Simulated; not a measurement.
Structure: Li2O (Pnma) from a database of computed structures, at its r2SCAN minimum. Space group Pnma (No. 62), orthorhombic; a = 5.054 Å, b = 3.090 Å, c = 5.812 Å in the conventional setting, 7.56 Å³ an atom. Li is surrounded by 3 O at 1.94–2.07 Å; Li is surrounded by 4 O at 1.94–1.96 Å; O is surrounded by 7 Li at 1.94–2.07 Å.

The questions ask for values computed with an electronic-structure code on this geometry. The values are computed, spin-unpolarised, and not measurements.

Given (6×8×4 mesh): With r2SCAN the gap is 6.58 eV and direct, at Γ.

Q: How does the gap change from r2SCAN to PBE (6×8×4)?

A: The PBE gap is direct at Γ: 5.78 eV. The gap differs by -0.80 eV from r2SCAN's.

Q: What does HSE06 give for the gap (4×6×4 mesh)?

A: HSE06 gives a direct gap of 7.49 eV at Γ. The gap differs by +0.91 eV from r2SCAN's.

Q: How does the gap change from r2SCAN to PBE0 (4×6×4)?

A: The PBE0 gap is direct at Γ: 8.24 eV. The gap differs by +1.66 eV from r2SCAN's.

Q: How strongly does the crystal screen a field with clamped ions (r2SCAN)?

A: The electronic dielectric tensor ε∞ is 2.86, 2.85 and 2.89 along x, y and z. Born charges, averaged over directions: Li +0.89 to +1.02, O -1.91 e. The program notes that the ground state's band table doesn't vouch for all the bands that the response reads.

Q: Relaxed again with PBEsol, is the cell stable at the zone centre, and where do its optical modes lie?

A: The zone-centre optical frequencies run from 157 to 668 cm⁻¹, none imaginary (the rest of the zone wasn't tested). With the long-range field the highest mode reaches 720 cm⁻¹.

The meshes of the hybrids are coarse, so their gaps aren't converged to the digits shown.

Cost: 9 timed runs behind this took 15 s to 2 min of wall time each (median 39 s), on one NVIDIA H100 GPU, with 2 threads of AMD EPYC 7R13 (Zen 3). Of these: PBE relaxation (12 atoms), 15 s; PBE band structure (12 atoms), 19 s; PBEsol phonon run, 37 s; r2SCAN relaxation (12 atoms), 39 s; PBE0 single point (12 atoms), 62 s; HSE06 single point (12 atoms), 2 min. Each time covers all that its run computed. The hosts were shared, and the program was a development build.
